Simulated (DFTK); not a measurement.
**YSb under changes of volume**

One of the cells (29.647 Å³/atom); the others are scaled copies at fixed shape and fractional positions:

```xyz
2
Lattice="0.0000 3.0950 3.0950 3.0950 0.0000 3.0950 3.0950 3.0950 0.0000" Properties=species:S:1:pos:R:3 pbc="T T T"
Sb    0.0000    0.0000    0.0000
Y     3.0950    3.0950    3.0950
```

| Quantity | Value |
| --- | --- |
| Program | DFTK 0.8.2 |
| Functional | PBEsol |
| Potentials or basis | dojo.nc.sr.pbesol.v0_4_1.standard.upf (PBEsol) |
| Cutoff | 1088 eV |
| k mesh | 8 × 8 × 8 |
| Occupations | fermi-dirac, width 0.05 eV |
| Spin | no spin polarisation |

```tsv
volume (Å³/atom)	energy over the lowest point (meV/atom)	pressure (GPa)
27.868	4.23	1.8
28.461	0.00	0.4
29.054	0.96	-1.0
29.647	?	?
30.240	16.53	-3.3
30.833	30.25	-4.2
31.426	47.42	-5.1
```

Q: What does the run at 29.647 Å³/atom give?

A: Energy over the lowest point 6.63 meV/atom; pressure -2.2 GPa.

Worked out: A Birch-Murnaghan fit of order 3 (a polynomial in V^(-2/3)) to the other rows has its minimum at 28.64 Å³/atom with B0 = V·E''(V) = 66 GPa and B' = 4.0. It gives 6.63 meV/atom at 29.647 Å³/atom, against the run's 6.63, and -dE/dV = -2.1 GPa, against -2.2.

Energies are extrapolated to zero smearing.

Time and hardware: 6 timed runs behind this (PBEsol single point; inputs of 2 atoms) took 62 to 81 s of wall time each (median 68 s), on one thread of Intel Xeon 6975P-C (Granite Rapids). Launch command: `julia --threads=1 run.jl`. The hosts were shared with other jobs, which can slow a run.
